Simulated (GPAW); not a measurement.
# CdSe (Cadmoselite) (P6_3mc) in GPAW: a series of runs, part 2 of 2

GPAW 26.7.0.

### 5 Band structure, LDA

File run.py:

```python
from ase.dft.bandgap import bandgap
from ase.io import read, write
from ase.units import GPa
from gpaw import GPAW, PW, setup_paths

setup_paths.insert(0, '.')

atoms = read('CdSe.cif')

calc = GPAW(mode=PW(600),
            xc='LDA',
            kpts={'size': (5, 5, 3), 'gamma': True},
            occupations={'name': 'fermi-dirac', 'width': 0.05},
            setups={'Cd': 'jth', 'Se': 'jth'},
            nbands=-13,
            convergence={'density': 1e-05, 'energy': 1e-05},
            maxiter=150,
            txt='gpaw.txt')
atoms.calc = calc
energy = atoms.get_potential_energy()
forces = atoms.get_forces()
stress = atoms.get_stress()
calc.write('gs.gpw')
write('result.traj', atoms)
print(f'Energy: {energy:.6f} eV')
print('Forces (eV/A):')
print(forces.round(4))
print('Stress (GPa):', (stress / GPa).round(3))
print('Fermi level:', round(calc.get_fermi_level(), 4), 'eV')
print(f'Gap: {bandgap(calc)[0]:.4f} eV, direct: {bandgap(calc, direct=True)[0]:.4f} eV')

path = atoms.cell.bandpath('GMKGALHA,LM,KH', npoints=60, eps=1e-4)
bs_calc = calc.fixed_density(kpts=path, symmetry='off', nbands=-30,
                             convergence={'bands': 'CBM+6.0', 'eigenstates': 1e-6}, txt='bands.txt')
bs = bs_calc.band_structure()
bs.write('bs.json')
print(f'Gap on the path: {bandgap(bs_calc)[0]:.4f} eV')
```

File CdSe.cif:

```cif
data_CdSe
_cell_length_a 4.30000000
_cell_length_b 4.30000000
_cell_length_c 7.02000000
_cell_angle_alpha 90.00000000
_cell_angle_beta 90.00000000
_cell_angle_gamma 120.00000000
_space_group_name_H-M_alt 'P6_3mc'
_space_group_name_Hall 'P 6c -2c'
_space_group_IT_number 186
loop_
_space_group_symop_operation_xyz
'x,y,z'
'x-y,x,z+1/2'
'-y,x-y,z'
'-x,-y,z+1/2'
'-x+y,-x,z'
'y,-x+y,z+1/2'
'y,x,z+1/2'
'x,x-y,z'
'x-y,-y,z+1/2'
'-y,-x,z'
'-x,-x+y,z+1/2'
'-x+y,y,z'
loop_
_atom_site_label
_atom_site_type_symbol
_atom_site_symmetry_multiplicity
_atom_site_Wyckoff_symbol
_atom_site_fract_x
_atom_site_fract_y
_atom_site_fract_z
_atom_site_occupancy
Cd1 Cd 2 b 0.6666666667 0.3333333333 0.5000000000 1
Se1 Se 2 b 0.6666666667 0.3333333333 0.8850000000 1
```

Potentials or basis: JTH PAW 2.0, LDA, pw.

The run is started by

```console
> OMP_NUM_THREADS=1 python run.py
```

The run converged. Its results:

| Item | Value |
| --- | --- |
| Free energy | -11.8669 eV |
| Pressure | -1.7 GPa |
| Largest force | 0.258 eV/Å |
| Band gap on the k mesh | 0.41 eV, direct |
| Band gap along the path | 0.41 eV, direct |

Forces on the atoms (eV/Å):
```
Cd   0.000  0.000  0.258
Cd   0.000  0.000  0.258
Se   0.000  0.000 -0.258
Se   0.000  0.000 -0.258
```

Stress tensor (GPa, compression positive):
```
-1.12  0.00  0.00
 0.00 -1.12  0.00
 0.00  0.00 -2.78
```

Levels at the corners of the path, in eV from the valence-band top:
| point | band 14 | band 15 | band 16 | band 17 | band 18 | band 19 | band 20 | band 21 | band 22 | band 23 |
| --- | --- | --- | --- | --- | --- | --- | --- | --- | --- | --- |
| Γ | -0.73 | -0.73 | -0.02 | 0.00 | 0.00 | 0.41 | 1.88 | 5.73 | 5.73 | 5.99 |
| M | -3.82 | -2.62 | -1.90 | -1.27 | -0.85 | 3.02 | 3.11 | 4.64 | 5.96 | 6.54 |
| K | -3.96 | -3.14 | -1.83 | -1.83 | -1.82 | 4.20 | 4.63 | 4.63 | 6.87 | 6.91 |
| Γ | -0.73 | -0.73 | -0.02 | 0.00 | 0.00 | 0.41 | 1.88 | 5.73 | 5.73 | 5.99 |
| A | -2.66 | -0.38 | -0.38 | -0.38 | -0.38 | 2.11 | 2.11 | 5.63 | 5.63 | 6.12 |
| L | -4.34 | -1.41 | -1.41 | -1.32 | -1.32 | 2.77 | 2.77 | 4.63 | 4.63 | 7.53 |
| H | -4.24 | -2.55 | -2.55 | -1.08 | -1.08 | 3.60 | 3.60 | 5.73 | 5.73 | 6.05 |
| A | -2.66 | -0.38 | -0.38 | -0.38 | -0.38 | 2.11 | 2.11 | 5.63 | 5.63 | 6.12 |
| L | -4.34 | -1.41 | -1.41 | -1.32 | -1.32 | 2.77 | 2.77 | 4.63 | 4.63 | 7.53 |
| M | -3.82 | -2.62 | -1.90 | -1.27 | -0.85 | 3.02 | 3.11 | 4.64 | 5.96 | 6.54 |
| K | -3.96 | -3.14 | -1.83 | -1.83 | -1.82 | 4.20 | 4.63 | 4.63 | 6.87 | 6.91 |
| H | -4.24 | -2.55 | -2.55 | -1.08 | -1.08 | 3.60 | 3.60 | 5.73 | 5.73 | 6.05 |

Caveat: the program truncates these outside data sets.

### 6 Equation of state, optB88-vdW

File run.py:

```python
from ase.eos import EquationOfState
from ase.io import Trajectory
from ase.spacegroup import crystal
from ase.units import GPa
from gpaw import GPAW, PW

# Cd 2b
# Se 2b
atoms = crystal(['Cd', 'Se'],
                basis=[[0.6666666667, 0.3333333333, 0.5],
                       [0.6666666667, 0.3333333333, 0.885]],
                spacegroup=186, setting=1,  # P6_3mc
                cellpar=[4.3, 4.3, 7.02, 90.0, 90.0, 120.0],
                primitive_cell=True)

traj = Trajectory('eos.traj', 'w')
volumes, energies = [], []
for x in [0.94, 0.96, 0.98, 1.0, 1.02, 1.04, 1.06]:
    a = atoms.copy()
    a.set_cell(atoms.cell * x**(1 / 3), scale_atoms=True)
    calc = GPAW(mode=PW(600),
                xc={'name': 'optB88-vdW', 'backend': 'libvdwxc'},
                kpts={'size': (5, 5, 3), 'gamma': True},
                occupations={'name': 'fermi-dirac', 'width': 0.05},
                nbands=31,
                convergence={'density': 1e-05, 'energy': 1e-05},
                maxiter=150,
                legacy_gpaw=True,
                txt=f'eos-{x:.2f}.txt')
    a.calc = calc
    energies.append(a.get_potential_energy(force_consistent=True))
    volumes.append(a.get_volume())
    calc.write(f'eos-{x:.2f}.gpw')
    traj.write(a)
    print(f'{x:.2f} {volumes[-1]:10.4f} A^3 {energies[-1]:14.6f} eV', flush=True)

v0, e0, B = EquationOfState(volumes, energies, eos='birchmurnaghan').fit()
print(f'V0 = {v0:.4f} A^3, E0 = {e0:.6f} eV, B0 = {B / GPa:.2f} GPa')
```

Potentials or basis: GPAW PAW data sets (gpaw-data 1.2.1), pw.

The run is started by

```console
> OMP_NUM_THREADS=1 python run.py
```

It converged, with:

```yaml
Equilibrium_volume: "29.75 Å³/atom (rough: see the caveat)"
Bulk_modulus_at_fixed_shape_and_positions: 45 GPa (rough)
```

Energy against volume, from the lowest point:
| volume (Å³/atom) | energy (meV/atom) |
| --- | --- |
| 26.416 | 66.98 |
| 26.978 | 44.45 |
| 27.540 | 27.05 |
| 28.102 | 14.45 |
| 28.665 | 6.07 |
| 29.227 | 1.33 |
| 29.789 | 0.00 |

Caveat: the minimum lies near or beyond the end of the volumes run; the cell was scaled at fixed shape and fractional positions, which overstates the stiffness of a crystal with free parameters, most of all of layers and chains; the PAW data sets were made with another functional, which shifts forces and pressure a little.

### 7 The runs side by side

```tsv
task	level	potentials or basis	spin	cutoff (eV)	band path	band points	spin axis theta (degrees)	spin axis phi (degrees)	data set	grid spacing	gap on the mesh (eV)	pressure (GPa)	largest force (eV/Å)
band structure	MS2	GPAW PAW data sets (gpaw-data 1.2.1), pw	SOC, no magnetisation	600	GMKGALHA,LM,KH	60	54.7	45	-	-	0.92	1.0	0.27
band structure	PBE	GPAW PAW data sets (gpaw-data 1.2.1), fd	off	-	GMKGALHA,LM,KH	60	-	-	-	0.2 Å	0.69	-	-
band structure	BP86	PAW data sets generated in the run's folder for this functional, pw	SOC, no magnetisation	600	GMKGALHA,LM,KH	80	90	45	-	-	0.50	2.9	0.29
band structure	LDA	JTH PAW 2.0, LDA, pw	off	600	GMKGALHA,LM,KH	60	-	-	Cd jth, Se jth	-	0.41	-1.7	0.26
equation of state	optB88-vdW	GPAW PAW data sets (gpaw-data 1.2.1), pw	off	600	-	-	-	-	-	-	-	-	-
```

Alike in all rows: cell as given; k mesh 5 × 5 × 3; smearing fermi-dirac 0.05 eV.

Caveats: spin-orbit coupling was added after a scalar SCF, so levels and gaps hold it while energy, forces, pressure and moments don't (some runs); this program's spin-orbit splittings come out too wide for heavy elements (some runs); the PAW data sets were made with another functional, which shifts forces and pressure a little (some runs); the real-space grid adds noise to forces (some runs); the forces don't sum to zero, a sign of grid noise (some runs); the program truncates these outside data sets (some runs); the minimum lies near or beyond the end of the volumes run (some runs).

Absolute energies hang on the potentials; compare differences alone.

### 8 How close it comes

Step 2. A measured gap of CdSe is 1.841 eV (2 K; a printed reference work, data compilation); the calculated 0.92 eV misses it by -0.93 eV. The value is that of MS2, without temperature or zero-point motion.

Step 3. Measured gap of CdSe: 1.841 eV (2 K; a printed reference work, data compilation). This calculation gives 0.69 eV (-1.15 eV). So large a miss can be the level of theory's own, or it may mean another phase, state or a wrong row. Spin-orbit coupling on Cd, Se is left out. The value is that of PBE, without temperature or zero-point motion. Semilocal functionals fall short of measured gaps as a rule.

Step 4. Against the measured gap of CdSe, 1.841 eV (2 K; a printed reference work, data compilation), the calculated 0.50 eV is off by -1.35 eV. So large a miss can be the level of theory's own, or it may mean another phase, state or a wrong row. The value is that of BP86, without temperature or zero-point motion.

Step 5. Against the measured gap of CdSe, 1.841 eV (2 K; a printed reference work, data compilation), the calculated 0.41 eV is off by -1.43 eV. So large a miss can be the level of theory's own, or it may mean another phase, state or a wrong row. Spin-orbit coupling on Cd, Se is left out. The value is that of LDA, without temperature or zero-point motion. Semilocal functionals fall short of measured gaps as a rule.
